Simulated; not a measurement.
## GaIr: stable or not

It was relaxed at this level from a cell as deposited in COD.

Level of theory: DFT PBE, scalar-relativistic, plane waves, PAW. Plane waves to 420 eV, an 18×18×18 mesh through Γ for the 2-atom cell and 0.10 eV Gaussian smearing; no spin polarisation.

```
Ga Ir
1.0
     3.05709    0.00000    0.00000
     0.00000    3.05709    0.00000
     0.00000    0.00000    3.05709
Ga Ir
1 1
Direct
  0.00000 0.00000 0.00000
  0.50000 0.50000 0.50000
```

Formation energies are uncorrected and refer to the elements' standard structures at the same level.

Question: These tests were run: energy against the elements; phonons at Γ; elastic tensor. What do they show?

Answer:

```csv
test,result
energy against the elements,−0.36 eV/atom
phonons at Γ,lowest optical mode 167 cm⁻¹
elastic tensor,least eigenvalue 46 GPa
```

It fails none of these tests. Competing phases weren't compared here. Phonons away from Γ weren't computed.

Spin–orbit coupling, which can matter for Ir, is left out. The run for the phonons used a 20×20×20 k mesh and Fermi–Dirac smearing of 0.15 eV. The run for the elastic tensor used a 20×20×20 k mesh and Fermi–Dirac smearing of 0.15 eV.

Wall times, where recorded: PBE single point (2 runs, 2 atoms), 0.92 to 3 s each; PBE cell relaxation (2 runs, 2 atoms), 4.8 to 16 s each; PBE phonon run, 1.8 min; PBE elastic-constant run (2 atoms), 3.9 min. They ran on one thread of Arm Neoverse V1. This isn't a like-for-like benchmark. The hosts were shared, so the times are rough. The program was a development build.
